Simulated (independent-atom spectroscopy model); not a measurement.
Photoelectron survey of Cs₂Se

Material: Cs₂Se, density 4.232 g/cm³ (from a DFT-relaxed cell). Simulated without chemical shifts from Dirac-Slater cross sections, dipole angular factors and TPP-2M paths; analyser transmission is flat. The TPP-2M gap parameter is set to 0, which shortens the paths if the solid is an insulator. At this photon energy non-dipole terms are ignored and TPP-2M is extrapolated. Listed are full shells bound by more than 14 eV, with kinetic energy above 150 eV and area above 1 % of the strongest (a doublet is listed only if both partners pass the cuts on binding and kinetic energy, and then whole if its stronger partner passes 1 %); Auger lines and the 2s levels of N, O and F are left out, and shallow levels are bands in real solids.

Input settings:

```yaml
task: "xps"
elements: ["Cs", "Se"]
counts: [2, 1]
density: 4.232   # g/cm^3
photon_energy: 5414.7   # eV
source_analyser_angle: 90   # deg
valence_electrons: 8
tpp_gap_parameter: 0.0   # eV
```

Conditions: photon energy 5414.7 eV, 90° between source and analyser.

| binding energy (eV) | assignment | relative intensity |
| --- | --- | --- |
| 22.7 | Cs 5s | 2.5 |
| 77.5 | Cs 4d5/2 | 8.7 |
| 79.8 | Cs 4d3/2 | 6.4 |
| 160.7 | Se 3p3/2 | 6.7 |
| 161.3 | Cs 4p3/2 | 22.9 |
| 166.5 | Se 3p1/2 | 3.6 |
| 172.4 | Cs 4p1/2 | 12.7 |
| 229.6 | Se 3s | 8.1 |
| 232.3 | Cs 4s | 14.8 |
| 726.6 | Cs 3d5/2 | 47.2 |
| 740.5 | Cs 3d3/2 | 34.3 |
| 1003.0 | Cs 3p3/2 | 100.0 |
| 1071.0 | Cs 3p1/2 | 54.1 |
| 1211.0 | Cs 3s | 53.7 |
| 1433.9 | Se 2p3/2 | 41.3 |
| 1474.3 | Se 2p1/2 | 22.2 |
| 1652.0 | Se 2s | 38.8 |

Task: How do the shares of the listed intensity compare with the atomic fractions?

Result: Cs: 74.8 % of the intensity, 66.7 % of the atoms; Se: 25.2 % of the intensity, 33.3 % of the atoms. Subshell cross sections and mean free paths differ from peak to peak.
